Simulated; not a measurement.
## CuCl2: relaxation of cell and atoms with PBEsol+U

CuCl2:

```xyz
3
Lattice="4.5206 0.0000 0.0000 0.0000 4.5206 0.0000 0.0000 0.0000 4.3177" Properties=species:S:1:pos:R:3 pbc="T T T"
Cu    0.0000    0.0000    0.0000
Cl    0.0000    2.2603    0.0000
Cl    2.2603    0.0000    0.0000
```

Measurements of this composition are mostly on another form, of space group No. 12.

| Property | Result |
| --- | --- |
| Program | unnamed code |
| Task | relaxation of cell and atoms |
| Functional | PBEsol |
| Potentials or basis | built-in PAW |
| Cutoff | 420 eV (not typed: the program's choice for these potentials) |
| k mesh | 6 × 6 × 6 |
| Occupations | fermi-dirac, width 0.05 eV |
| Spin | no spin polarisation |
| Hubbard terms | Cu d U = 6 eV |
| Hubbard projectors | ortho-atomic (the default) |
| Double counting | fll (the default) |

```yaml
Relaxed_volume: 28.94 Å³/atom
Relaxed_cell: a = 4.481 Å, b = 4.481 Å, c = 4.325 Å, α = 90.00°, β = 90.00°, γ = 90.00°
Space_group_after_relaxing_to_0.05_Å: P4/mmm (No. 123)
Energy_gained_by_relaxing: 2.1 meV/atom
Ionic_steps: 4
Pressure_after_relaxing: 0.0 GPa
Band_gap_on_the_k_mesh: none (metal or under the smearing width)
```

Step by step:
```tsv
step	energy change (eV)	largest force (eV/Å)	volume (Å³)
1	0.0000	0.0000	88.24
2	-0.0048	0.0000	87.55
3	-0.0066	0.0000	86.82
4	-0.0064	0.0000	86.82
```

Final structure:
```yaml
crystal:
  lattice:
    - [4.48054, 0.00000, 0.00000]
    - [0.00000, 4.48054, 0.00000]
    - [0.00000, 0.00000, 4.32456]
  atoms:
    - { symbol: Cu, position: [0.00000, 0.00000, 0.00000] }
    - { symbol: Cl, position: [0.00000, 0.50000, 0.00000] }
    - { symbol: Cl, position: [0.50000, 0.00000, 0.00000] }
```

Levels at points of the mesh, in eV from the Fermi level:
```tsv
k point	band 15	band 16	band 17	band 18	band 19	band 20
(0.00, 0.00, 0.00)	-0.70	-0.59	-0.59	3.21	6.50	9.48
(0.00, 0.00, -0.50)	-1.01	-0.57	-0.57	4.03	7.17	8.88
(0.00, -0.50, 0.00)	-1.13	-0.78	-0.60	6.41	7.88	8.65
(0.00, -0.50, -0.50)	-0.99	-0.92	-0.74	5.98	7.84	8.76
(-0.50, -0.50, 0.00)	-0.58	0.30	1.88	6.98	8.22	8.22
(-0.50, -0.50, -0.50)	-0.87	0.32	1.90	4.56	7.79	9.08
```

Eigenvalues of the final occupation matrices:
| site | spin | trace | eigenvalues |
| --- | --- | --- | --- |
| site 1 | 1 | 4.86 | 0.88 0.99 1.00 1.00 1.00 |

Run time: 24 s on 2 threads of Intel(R) Xeon(R) Processor @ 2.50GHz (Skylake/Cascade Lake), on a shared host, peak memory 0.46 GiB.

Caveat: the plane-wave basis is chosen anew once the cell has moved, so the energies of steps on either side of that aren't comparable; this functional lacks dispersion, which binds the layers, so the pressure and a relaxed spacing across them are unreliable; an odd number of electrons without spin polarisation forces a metal; a magnetic or distorted state may lie lower; the run has no spin polarisation; U without spin polarisation on a metal has little footing; the PAW data sets come from PBE, with cores solved anew for the run's functional, which leaves a small shift of forces and pressure.
